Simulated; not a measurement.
# YRhO3: a ladder of calculations

Cell of run 1: a computed structure from the Materials Project (it need not be an observed phase).

```cif
data_YRhO3
_symmetry_space_group_name_H-M 'Pnma'
_symmetry_Int_Tables_number 62
_cell_length_a 5.7587
_cell_length_b 7.5805
_cell_length_c 5.2268
_cell_angle_alpha 90.000
_cell_angle_beta 90.000
_cell_angle_gamma 90.000
loop_
_atom_site_label
_atom_site_type_symbol
_atom_site_symmetry_multiplicity
_atom_site_Wyckoff_symbol
_atom_site_fract_x
_atom_site_fract_y
_atom_site_fract_z
Y Y 4 c 0.4163 0.2500 0.0297
Rh Rh 4 a 0.0000 0.0000 0.0000
O9 O 8 d 0.1904 0.0613 0.3234
O17 O 4 c 0.5515 0.2500 0.6322
```

One atom of each set is listed.

All runs are DFT with the program (plane waves and PAW, scalar-relativistic unless spin–orbit coupling is named, Γ-centred meshes, Fermi–Dirac smearing where given) in this cell.

Run 1: PBE, atoms as given; 420 eV, 4×3×5 k-points, smearing 0.02 eV.
Run 2: r2SCAN, atoms as given; 500 eV, 4×3×5 k-points, smearing 0.02 eV.
Run 3: LDA, atoms as given; 420 eV, 4×3×5 k-points, smearing 0.02 eV.

| run | Y V_zz (η) | Rh V_zz (η) | O9 V_zz (η) | O17 V_zz (η) |
| --- | --- | --- | --- | --- |
| 1 | -8.31 (0.47) | -3.63 (0.84) | 10.96 (0.35) | 9.91 (0.68) |
| 2 | -8.60 (0.46) | -3.43 (0.79) | 11.08 (0.32) | 9.97 (0.67) |
| 3 | ? | ? | ? | ? |

V_zz in 10²¹ V/m².

Problem. Estimate the row of run 3.

Solution. Y: -8.45 (0.48); Rh: -3.72 (0.85); O9: 10.85 (0.35); O17: 9.85 (0.70). It lies nearest to run 1, from whose tensors on these sites it differs by 0.21 at most (largest principal value of the difference, on Rh).

Without spin–orbit coupling (the program notes it for Rh and Y) the gradients can shift by some per cent, and by up to a factor of two, as the program warns. With these PAW files V_zz is typically within 2 to 3 % of all-electron values, but misses above 10 % occur on Rh. The cell isn't the equilibrium one in run 3 (calculated pressure -10 GPa), and the entry's cell may itself be off.

Timing: 3 timed runs behind this (inputs of 20 atoms) needed 20 to 43 s of wall time each, on one thread of Intel Xeon 6975P-C (Granite Rapids). Launch command: `dft run input.yaml --threads 1 --pin off --max-ram 2560MiB --backend cpu --events-out ev --progress --plain --runs-dir out`. The hosts were shared with other jobs. The program was a development build.
